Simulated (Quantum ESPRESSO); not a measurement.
Input of a Quantum ESPRESSO 7.5 run:

File pw.in:

```
&CONTROL
  calculation = 'scf'
  prefix = 'pwscf'
  outdir = './tmp'
  pseudo_dir = './pseudo'
  tprnfor = .true.
  tstress = .true.
  disk_io = 'nowf'
/
&SYSTEM
  ibrav = 0
  nat = 2
  ntyp = 2
  ecutwfc = 55
  ecutrho = 440
  nbnd = 9
  occupations = 'smearing'
  smearing = 'fd'
  degauss = 0.00367493
/
&ELECTRONS
  conv_thr = 4d-10
  electron_maxstep = 120
  mixing_beta = 0.5
/
ATOMIC_SPECIES
Se    78.9710 Se_pbe_v1.uspp.F.UPF
Mg    24.3050 Mg.pbe-n-kjpaw_psl.0.3.0.UPF
CELL_PARAMETERS angstrom
   0.0000000000    2.9689276942    2.9689276942
   2.9689276942    0.0000000000    2.9689276942
   2.9689276942    2.9689276942    0.0000000000
ATOMIC_POSITIONS crystal
Se     0.7500000000    0.7500000000    0.7500000000
Mg     0.0000000000    0.0000000000    0.0000000000
K_POINTS automatic
8 8 8 0 0 0
```

Potentials or basis: SSSP 1.3 efficiency PBE.

The run is started by

```console
$ OMP_NUM_THREADS=1 pw.x -in pw.in > pw.out
```

Task: Predict the pressure.

Result: 1.3 GPa.

Task: Predict the band gap on the k mesh.

Result: 2.66 eV, direct.

Cost: the PBE single point behind this (2 atoms in its input) took 17 s of wall time on one thread of Arm Neoverse V1. The host was shared with other jobs.
